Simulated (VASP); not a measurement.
# ZrTiN2 (P4/mmm) in VASP: notebook, part 4 of 7

VASP 6.6.1. Earlier steps stand in the parts before.

### 40 Equation of state, PBE, 10.79 Å³/atom

Input file INCAR:

```
SYSTEM = ZrTiN2
PREC = Accurate
ENCUT = 450
EDIFF = 1E-6
ISMEAR = 0
SIGMA = 0.01
LREAL = .FALSE.
LASPH = .TRUE.
NELM = 100
ALGO = Normal
ISIF = 2
LWAVE = .FALSE.
LCHARG = .FALSE.
GGA = PE
ADDGRID = .FALSE.
```

Input file KPOINTS:

```
Automatic mesh
0
G
  4 4 3
  0 0 0
```

Input file POSCAR:

```
ZrTiN2
1.0
    3.1268343235      0.0000000000      0.0000000000
    0.0000000000      3.1268343235      0.0000000000
    0.0000000000      0.0000000000      4.4146128189
Zr Ti N
1 1 2
Direct
    0.0000000000      0.0000000000      0.0000000000
    0.5000000000      0.5000000000      0.5000000000
    0.5000000000      0.5000000000      0.0000000000
    0.0000000000      0.0000000000      0.5000000000
```

Launch:

```sh
$ cat potpaw_PBE.64/Zr_sv/POTCAR potpaw_PBE.64/Ti_sv/POTCAR potpaw_PBE.64/N/POTCAR > POTCAR
$ mpirun -np 1 vasp_std > vasp.out
```

Wall time 5.3 s (1 thread of Intel Xeon 6975P-C (Granite Rapids), shared host); peak memory 0.15 GiB.

The run converged, but some of its settings lie outside the range that counts as converged, so its numbers aren't taken as properties of the crystal.

What came out:

- Free energy: -39.5351 eV
- Band gap on the k mesh: none (metal or under the smearing width)

Caveat: the k mesh is coarse (spacing up to 0.50 Å⁻¹), so the values aren't converged; the cutoff is under 1.25 times the usual one of these potentials, so pressure, stress and relaxed cells hold a basis-set (Pulay) error.

### 41 Equation of state, PBE, 11.46 Å³/atom

INCAR is that of step 40.

KPOINTS is that of step 40.

Input file POSCAR:

```
ZrTiN2
1.0
    3.1900197172      0.0000000000      0.0000000000
    0.0000000000      3.1900197172      0.0000000000
    0.0000000000      0.0000000000      4.5038209510
Zr Ti N
1 1 2
Direct
    0.0000000000      0.0000000000      0.0000000000
    0.5000000000      0.5000000000      0.5000000000
    0.5000000000      0.5000000000      0.0000000000
    0.0000000000      0.0000000000      0.5000000000
```

Launch:

```sh
$ cat potpaw_PBE.64/Zr_sv/POTCAR potpaw_PBE.64/Ti_sv/POTCAR potpaw_PBE.64/N/POTCAR > POTCAR
$ mpirun -np 1 vasp_std > vasp.out
```

It took 5.5 s on 1 thread of Intel Xeon 6975P-C (Granite Rapids), shared host; peak memory 0.15 GiB.

These settings aren't checked as converged: the numbers below hold their error.

What came out:

| Quantity | Value |
| --- | --- |
| Free energy | -39.5147 eV |
| Band gap on the k mesh | none (metal or under the smearing width) |

Caveat: the k mesh is coarse (spacing up to 0.49 Å⁻¹), so the values aren't converged; the cutoff is under 1.25 times the usual one of these potentials, so pressure, stress and relaxed cells hold a basis-set (Pulay) error.

### 42 Equation of state, PBE, 10.79 Å³/atom

INCAR, as its differences from that of step 41:

```diff
@@ -1,3 +1,3 @@
 SYSTEM = ZrTiN2
-PREC = Accurate
+PREC = Low
 ENCUT = 450
@@ -5,3 +5,3 @@
 ISMEAR = 0
-SIGMA = 0.01
+SIGMA = 0.05
 LREAL = .FALSE.
```

KPOINTS is that of step 41.

Input file POSCAR:

```
ZrTiN2
1.0
    3.1268343235      0.0000000000      0.0000000000
    0.0000000000      3.1268343235      0.0000000000
    0.0000000000      0.0000000000      4.4146128189
Zr Ti N
1 1 2
Direct
    0.0000000000      0.0000000000      0.0000000000
    0.5000000000      0.5000000000      0.5000000000
    0.5000000000      0.5000000000      0.0000000000
    0.0000000000      0.0000000000      0.5000000000
```

Potentials or basis: VASP PAW PBE potentials, release 64 (Zr_sv, Ti_sv, N).

Launch:

```sh
$ cat potpaw_PBE.64/Zr_sv/POTCAR potpaw_PBE.64/Ti_sv/POTCAR potpaw_PBE.64/N/POTCAR > POTCAR
$ mpirun -np 1 vasp_std > vasp.out
```

Run time: 3.6 s. Hardware: 1 thread of Intel Xeon 6975P-C (Granite Rapids), shared host; peak memory 0.11 GiB.

These settings aren't checked as converged: the numbers below hold their error.

What came out:

| Item | Value |
| --- | --- |
| Free energy | -39.5453 eV |
| Band gap on the k mesh | none (metal or under the smearing width) |

Caveat: the k mesh is coarse (spacing up to 0.50 Å⁻¹), so the values aren't converged; the cutoff is under 1.25 times the usual one of these potentials, so pressure, stress and relaxed cells hold a basis-set (Pulay) error.

### 43 Equation of state, PBE, 11.46 Å³/atom

INCAR is that of step 42.

KPOINTS is that of step 42.

Input file POSCAR:

```
ZrTiN2
1.0
    3.1900197172      0.0000000000      0.0000000000
    0.0000000000      3.1900197172      0.0000000000
    0.0000000000      0.0000000000      4.5038209510
Zr Ti N
1 1 2
Direct
    0.0000000000      0.0000000000      0.0000000000
    0.5000000000      0.5000000000      0.5000000000
    0.5000000000      0.5000000000      0.0000000000
    0.0000000000      0.0000000000      0.5000000000
```

Launch:

```sh
$ cat potpaw_PBE.64/Zr_sv/POTCAR potpaw_PBE.64/Ti_sv/POTCAR potpaw_PBE.64/N/POTCAR > POTCAR
$ mpirun -np 1 vasp_std > vasp.out
```

Run time: 4.4 s. Hardware: 1 thread of Intel Xeon 6975P-C (Granite Rapids), shared host; peak memory 0.11 GiB.

The run converged, but some of its settings lie outside the range that counts as converged, so its numbers aren't taken as properties of the crystal.

Results:

* Free energy: -39.5239 eV
* Band gap on the k mesh: none (metal or under the smearing width)

Caveat: the k mesh is coarse (spacing up to 0.49 Å⁻¹), so the values aren't converged; the cutoff is under 1.25 times the usual one of these potentials, so pressure, stress and relaxed cells hold a basis-set (Pulay) error.

### 44 Equation of state, PBE, 10.79 Å³/atom

INCAR, as its differences from that of step 43:

```diff
@@ -1,3 +1,3 @@
 SYSTEM = ZrTiN2
-PREC = Low
+PREC = Normal
 ENCUT = 450
```

KPOINTS is that of step 43.

Input file POSCAR:

```
ZrTiN2
1.0
    3.1268343235      0.0000000000      0.0000000000
    0.0000000000      3.1268343235      0.0000000000
    0.0000000000      0.0000000000      4.4146128189
Zr Ti N
1 1 2
Direct
    0.0000000000      0.0000000000      0.0000000000
    0.5000000000      0.5000000000      0.5000000000
    0.5000000000      0.5000000000      0.0000000000
    0.0000000000      0.0000000000      0.5000000000
```

Launch:

```sh
$ cat potpaw_PBE.64/Zr_sv/POTCAR potpaw_PBE.64/Ti_sv/POTCAR potpaw_PBE.64/N/POTCAR > POTCAR
$ mpirun -np 1 vasp_std > vasp.out
```

Wall time 3.8 s (1 thread of Intel Xeon 6975P-C (Granite Rapids), shared host); peak memory 0.12 GiB.

These settings aren't checked as converged: the numbers below hold their error.

Results:

| Quantity | Value |
| --- | --- |
| Free energy | -39.5436 eV |
| Band gap on the k mesh | none (metal or under the smearing width) |

Caveat: the k mesh is coarse (spacing up to 0.50 Å⁻¹), so the values aren't converged; the cutoff is under 1.25 times the usual one of these potentials, so pressure, stress and relaxed cells hold a basis-set (Pulay) error.

### 45 Equation of state, PBE, 11.46 Å³/atom

INCAR is that of step 44.

KPOINTS is that of step 44.

Input file POSCAR:

```
ZrTiN2
1.0
    3.1900197172      0.0000000000      0.0000000000
    0.0000000000      3.1900197172      0.0000000000
    0.0000000000      0.0000000000      4.5038209510
Zr Ti N
1 1 2
Direct
    0.0000000000      0.0000000000      0.0000000000
    0.5000000000      0.5000000000      0.5000000000
    0.5000000000      0.5000000000      0.0000000000
    0.0000000000      0.0000000000      0.5000000000
```

Potentials or basis: VASP PAW PBE potentials, release 64 (Zr_sv, Ti_sv, N).

Launch:

```sh
$ cat potpaw_PBE.64/Zr_sv/POTCAR potpaw_PBE.64/Ti_sv/POTCAR potpaw_PBE.64/N/POTCAR > POTCAR
$ mpirun -np 1 vasp_std > vasp.out
```

It took 4.6 s on 1 thread of Intel Xeon 6975P-C (Granite Rapids), shared host; peak memory 0.13 GiB.

The run converged, but some of its settings lie outside the range that counts as converged, so its numbers aren't taken as properties of the crystal.

Results:

- Free energy: -39.5213 eV
- Band gap on the k mesh: none (metal or under the smearing width)

Caveat: the k mesh is coarse (spacing up to 0.49 Å⁻¹), so the values aren't converged; the cutoff is under 1.25 times the usual one of these potentials, so pressure, stress and relaxed cells hold a basis-set (Pulay) error.

### 46 Equation of state, PBE, 10.79 Å³/atom

INCAR, as its differences from that of step 45:

```diff
@@ -1,3 +1,3 @@
 SYSTEM = ZrTiN2
-PREC = Normal
+PREC = Accurate
 ENCUT = 450
@@ -6,3 +6,3 @@
 SIGMA = 0.05
-LREAL = .FALSE.
+LREAL = Auto
 LASPH = .TRUE.
```

KPOINTS is that of step 45.

Input file POSCAR:

```
ZrTiN2
1.0
    3.1268343235      0.0000000000      0.0000000000
    0.0000000000      3.1268343235      0.0000000000
    0.0000000000      0.0000000000      4.4146128189
Zr Ti N
1 1 2
Direct
    0.0000000000      0.0000000000      0.0000000000
    0.5000000000      0.5000000000      0.5000000000
    0.5000000000      0.5000000000      0.0000000000
    0.0000000000      0.0000000000      0.5000000000
```

Launch:

```sh
$ cat potpaw_PBE.64/Zr_sv/POTCAR potpaw_PBE.64/Ti_sv/POTCAR potpaw_PBE.64/N/POTCAR > POTCAR
$ mpirun -np 1 vasp_std > vasp.out
```

Run time: 8 s. Hardware: 1 thread of Intel Xeon 6975P-C (Granite Rapids), shared host; peak memory 0.15 GiB.

The run converged, but some of its settings lie outside the range that counts as converged, so its numbers aren't taken as properties of the crystal.

What came out:

```yaml
Free_energy: -39.5421 eV
Band_gap_on_the_k_mesh: none (metal or under the smearing width)
```

Caveat: the k mesh is coarse (spacing up to 0.50 Å⁻¹), so the values aren't converged; the cutoff is under 1.25 times the usual one of these potentials, so pressure, stress and relaxed cells hold a basis-set (Pulay) error.

### 47 Equation of state, PBE, 11.46 Å³/atom

INCAR is that of step 46.

KPOINTS is that of step 46.

Input file POSCAR:

```
ZrTiN2
1.0
    3.1900197172      0.0000000000      0.0000000000
    0.0000000000      3.1900197172      0.0000000000
    0.0000000000      0.0000000000      4.5038209510
Zr Ti N
1 1 2
Direct
    0.0000000000      0.0000000000      0.0000000000
    0.5000000000      0.5000000000      0.5000000000
    0.5000000000      0.5000000000      0.0000000000
    0.0000000000      0.0000000000      0.5000000000
```

Launch:

```sh
$ cat potpaw_PBE.64/Zr_sv/POTCAR potpaw_PBE.64/Ti_sv/POTCAR potpaw_PBE.64/N/POTCAR > POTCAR
$ mpirun -np 1 vasp_std > vasp.out
```

It took 8.4 s on 1 thread of Intel Xeon 6975P-C (Granite Rapids), shared host; peak memory 0.15 GiB.

These settings aren't checked as converged: the numbers below hold their error.

Results:

```
Free energy            : -39.5225 eV
Band gap on the k mesh : none (metal or under the smearing width)
```

Caveat: the k mesh is coarse (spacing up to 0.49 Å⁻¹), so the values aren't converged; the cutoff is under 1.25 times the usual one of these potentials, so pressure, stress and relaxed cells hold a basis-set (Pulay) error.

### 48 Equation of state, PBE, 10.79 Å³/atom

INCAR, as its differences from that of step 47:

```diff
@@ -3,6 +3,6 @@
 ENCUT = 450
-EDIFF = 1E-6
+EDIFF = 0.01
 ISMEAR = 0
 SIGMA = 0.05
-LREAL = Auto
+LREAL = .FALSE.
 LASPH = .TRUE.
```

KPOINTS is that of step 47.

Input file POSCAR:

```
ZrTiN2
1.0
    3.1268343235      0.0000000000      0.0000000000
    0.0000000000      3.1268343235      0.0000000000
    0.0000000000      0.0000000000      4.4146128189
Zr Ti N
1 1 2
Direct
    0.0000000000      0.0000000000      0.0000000000
    0.5000000000      0.5000000000      0.5000000000
    0.5000000000      0.5000000000      0.0000000000
    0.0000000000      0.0000000000      0.5000000000
```

Potentials or basis: VASP PAW PBE potentials, release 64 (Zr_sv, Ti_sv, N).

Launch:

```sh
$ cat potpaw_PBE.64/Zr_sv/POTCAR potpaw_PBE.64/Ti_sv/POTCAR potpaw_PBE.64/N/POTCAR > POTCAR
$ mpirun -np 1 vasp_std > vasp.out
```

Run time: 3.9 s. Hardware: 1 thread of Intel Xeon 6975P-C (Granite Rapids), shared host; peak memory 0.15 GiB.

The run converged, but some of its settings lie outside the range that counts as converged, so its numbers aren't taken as properties of the crystal.

What came out:

```yaml
Free_energy: -39.5415 eV
Band_gap_on_the_k_mesh: none (metal or under the smearing width)
```

Caveat: the k mesh is coarse (spacing up to 0.50 Å⁻¹), so the values aren't converged; the cutoff is under 1.25 times the usual one of these potentials, so pressure, stress and relaxed cells hold a basis-set (Pulay) error.

### 49 Equation of state, PBE, 11.46 Å³/atom

INCAR is that of step 48.

KPOINTS is that of step 48.

Input file POSCAR:

```
ZrTiN2
1.0
    3.1900197172      0.0000000000      0.0000000000
    0.0000000000      3.1900197172      0.0000000000
    0.0000000000      0.0000000000      4.5038209510
Zr Ti N
1 1 2
Direct
    0.0000000000      0.0000000000      0.0000000000
    0.5000000000      0.5000000000      0.5000000000
    0.5000000000      0.5000000000      0.0000000000
    0.0000000000      0.0000000000      0.5000000000
```

Launch:

```sh
$ cat potpaw_PBE.64/Zr_sv/POTCAR potpaw_PBE.64/Ti_sv/POTCAR potpaw_PBE.64/N/POTCAR > POTCAR
$ mpirun -np 1 vasp_std > vasp.out
```

Wall time 4.1 s (1 thread of Intel Xeon 6975P-C (Granite Rapids), shared host); peak memory 0.15 GiB.

The run converged, but some of its settings lie outside the range that counts as converged, so its numbers aren't taken as properties of the crystal.

What came out:

```
Free energy            : -39.5210 eV
Band gap on the k mesh : none (metal or under the smearing width)
```

Caveat: the k mesh is coarse (spacing up to 0.49 Å⁻¹), so the values aren't converged; the cutoff is under 1.25 times the usual one of these potentials, so pressure, stress and relaxed cells hold a basis-set (Pulay) error.

### 50 Equation of state, PBE, 10.79 Å³/atom

INCAR, as its differences from that of step 49:

```diff
@@ -3,3 +3,3 @@
 ENCUT = 450
-EDIFF = 0.01
+EDIFF = 0.001
 ISMEAR = 0
```

KPOINTS is that of step 49.

Input file POSCAR:

```
ZrTiN2
1.0
    3.1268343235      0.0000000000      0.0000000000
    0.0000000000      3.1268343235      0.0000000000
    0.0000000000      0.0000000000      4.4146128189
Zr Ti N
1 1 2
Direct
    0.0000000000      0.0000000000      0.0000000000
    0.5000000000      0.5000000000      0.5000000000
    0.5000000000      0.5000000000      0.0000000000
    0.0000000000      0.0000000000      0.5000000000
```

Launch:

```sh
$ cat potpaw_PBE.64/Zr_sv/POTCAR potpaw_PBE.64/Ti_sv/POTCAR potpaw_PBE.64/N/POTCAR > POTCAR
$ mpirun -np 1 vasp_std > vasp.out
```

Wall time 4.1 s (1 thread of Intel Xeon 6975P-C (Granite Rapids), shared host); peak memory 0.15 GiB.

The run converged, but some of its settings lie outside the range that counts as converged, so its numbers aren't taken as properties of the crystal.

Results:

| Property | Result |
| --- | --- |
| Free energy | -39.5416 eV |
| Band gap on the k mesh | none (metal or under the smearing width) |

Caveat: the k mesh is coarse (spacing up to 0.50 Å⁻¹), so the values aren't converged; the cutoff is under 1.25 times the usual one of these potentials, so pressure, stress and relaxed cells hold a basis-set (Pulay) error.

### 51 Equation of state, PBE, 11.46 Å³/atom

INCAR is that of step 50.

KPOINTS is that of step 50.

Input file POSCAR:

```
ZrTiN2
1.0
    3.1900197172      0.0000000000      0.0000000000
    0.0000000000      3.1900197172      0.0000000000
    0.0000000000      0.0000000000      4.5038209510
Zr Ti N
1 1 2
Direct
    0.0000000000      0.0000000000      0.0000000000
    0.5000000000      0.5000000000      0.5000000000
    0.5000000000      0.5000000000      0.0000000000
    0.0000000000      0.0000000000      0.5000000000
```

Potentials or basis: VASP PAW PBE potentials, release 64 (Zr_sv, Ti_sv, N).

Launch:

```sh
$ cat potpaw_PBE.64/Zr_sv/POTCAR potpaw_PBE.64/Ti_sv/POTCAR potpaw_PBE.64/N/POTCAR > POTCAR
$ mpirun -np 1 vasp_std > vasp.out
```

Run time: 4.2 s. Hardware: 1 thread of Intel Xeon 6975P-C (Granite Rapids), shared host; peak memory 0.15 GiB.

These settings aren't checked as converged: the numbers below hold their error.

What came out:

```
Free energy            : -39.5210 eV
Band gap on the k mesh : none (metal or under the smearing width)
```

Caveat: the k mesh is coarse (spacing up to 0.49 Å⁻¹), so the values aren't converged; the cutoff is under 1.25 times the usual one of these potentials, so pressure, stress and relaxed cells hold a basis-set (Pulay) error.

### 52 Equation of state, PBE, 10.79 Å³/atom

INCAR, as its differences from that of step 51:

```diff
@@ -3,3 +3,3 @@
 ENCUT = 450
-EDIFF = 0.001
+EDIFF = 1E-4
 ISMEAR = 0
```

KPOINTS is that of step 51.

Input file POSCAR:

```
ZrTiN2
1.0
    3.1268343235      0.0000000000      0.0000000000
    0.0000000000      3.1268343235      0.0000000000
    0.0000000000      0.0000000000      4.4146128189
Zr Ti N
1 1 2
Direct
    0.0000000000      0.0000000000      0.0000000000
    0.5000000000      0.5000000000      0.5000000000
    0.5000000000      0.5000000000      0.0000000000
    0.0000000000      0.0000000000      0.5000000000
```

Launch:

```sh
$ cat potpaw_PBE.64/Zr_sv/POTCAR potpaw_PBE.64/Ti_sv/POTCAR potpaw_PBE.64/N/POTCAR > POTCAR
$ mpirun -np 1 vasp_std > vasp.out
```

Wall time 4.4 s (1 thread of Intel Xeon 6975P-C (Granite Rapids), shared host); peak memory 0.15 GiB.

These settings aren't checked as converged: the numbers below hold their error.

What came out:

```
Free energy            : -39.5416 eV
Band gap on the k mesh : none (metal or under the smearing width)
```

Caveat: the k mesh is coarse (spacing up to 0.50 Å⁻¹), so the values aren't converged; the cutoff is under 1.25 times the usual one of these potentials, so pressure, stress and relaxed cells hold a basis-set (Pulay) error.

### 53 Equation of state, PBE, 11.46 Å³/atom

INCAR is that of step 52.

KPOINTS is that of step 52.

Input file POSCAR:

```
ZrTiN2
1.0
    3.1900197172      0.0000000000      0.0000000000
    0.0000000000      3.1900197172      0.0000000000
    0.0000000000      0.0000000000      4.5038209510
Zr Ti N
1 1 2
Direct
    0.0000000000      0.0000000000      0.0000000000
    0.5000000000      0.5000000000      0.5000000000
    0.5000000000      0.5000000000      0.0000000000
    0.0000000000      0.0000000000      0.5000000000
```

Launch:

```sh
$ cat potpaw_PBE.64/Zr_sv/POTCAR potpaw_PBE.64/Ti_sv/POTCAR potpaw_PBE.64/N/POTCAR > POTCAR
$ mpirun -np 1 vasp_std > vasp.out
```

Run time: 4.6 s. Hardware: 1 thread of Intel Xeon 6975P-C (Granite Rapids), shared host; peak memory 0.15 GiB.

The run converged, but some of its settings lie outside the range that counts as converged, so its numbers aren't taken as properties of the crystal.

Results:

- Free energy: -39.5210 eV
- Band gap on the k mesh: none (metal or under the smearing width)

Caveat: the k mesh is coarse (spacing up to 0.49 Å⁻¹), so the values aren't converged; the cutoff is under 1.25 times the usual one of these potentials, so pressure, stress and relaxed cells hold a basis-set (Pulay) error.

### 54 Equation of state, PBE, 10.79 Å³/atom

INCAR, as its differences from that of step 53:

```diff
@@ -3,3 +3,3 @@
 ENCUT = 450
-EDIFF = 1E-4
+EDIFF = 1E-5
 ISMEAR = 0
```

KPOINTS is that of step 53.

Input file POSCAR:

```
ZrTiN2
1.0
    3.1268343235      0.0000000000      0.0000000000
    0.0000000000      3.1268343235      0.0000000000
    0.0000000000      0.0000000000      4.4146128189
Zr Ti N
1 1 2
Direct
    0.0000000000      0.0000000000      0.0000000000
    0.5000000000      0.5000000000      0.5000000000
    0.5000000000      0.5000000000      0.0000000000
    0.0000000000      0.0000000000      0.5000000000
```

Potentials or basis: VASP PAW PBE potentials, release 64 (Zr_sv, Ti_sv, N).

Launch:

```sh
$ cat potpaw_PBE.64/Zr_sv/POTCAR potpaw_PBE.64/Ti_sv/POTCAR potpaw_PBE.64/N/POTCAR > POTCAR
$ mpirun -np 1 vasp_std > vasp.out
```

It took 5 s on 1 thread of Intel Xeon 6975P-C (Granite Rapids), shared host; peak memory 0.14 GiB.

The run converged, but some of its settings lie outside the range that counts as converged, so its numbers aren't taken as properties of the crystal.

What came out:

```
Free energy            : -39.5416 eV
Band gap on the k mesh : none (metal or under the smearing width)
```

Caveat: the k mesh is coarse (spacing up to 0.50 Å⁻¹), so the values aren't converged; the cutoff is under 1.25 times the usual one of these potentials, so pressure, stress and relaxed cells hold a basis-set (Pulay) error.

### 55 Equation of state, PBE, 11.46 Å³/atom

INCAR is that of step 54.

KPOINTS is that of step 54.

Input file POSCAR:

```
ZrTiN2
1.0
    3.1900197172      0.0000000000      0.0000000000
    0.0000000000      3.1900197172      0.0000000000
    0.0000000000      0.0000000000      4.5038209510
Zr Ti N
1 1 2
Direct
    0.0000000000      0.0000000000      0.0000000000
    0.5000000000      0.5000000000      0.5000000000
    0.5000000000      0.5000000000      0.0000000000
    0.0000000000      0.0000000000      0.5000000000
```

Launch:

```sh
$ cat potpaw_PBE.64/Zr_sv/POTCAR potpaw_PBE.64/Ti_sv/POTCAR potpaw_PBE.64/N/POTCAR > POTCAR
$ mpirun -np 1 vasp_std > vasp.out
```

Run time: 4.9 s. Hardware: 1 thread of Intel Xeon 6975P-C (Granite Rapids), shared host; peak memory 0.15 GiB.

The run converged, but some of its settings lie outside the range that counts as converged, so its numbers aren't taken as properties of the crystal.

What came out:

| Property | Result |
| --- | --- |
| Free energy | -39.5210 eV |
| Band gap on the k mesh | none (metal or under the smearing width) |

Caveat: the k mesh is coarse (spacing up to 0.49 Å⁻¹), so the values aren't converged; the cutoff is under 1.25 times the usual one of these potentials, so pressure, stress and relaxed cells hold a basis-set (Pulay) error.

(Part 4 of 7 ends here.)
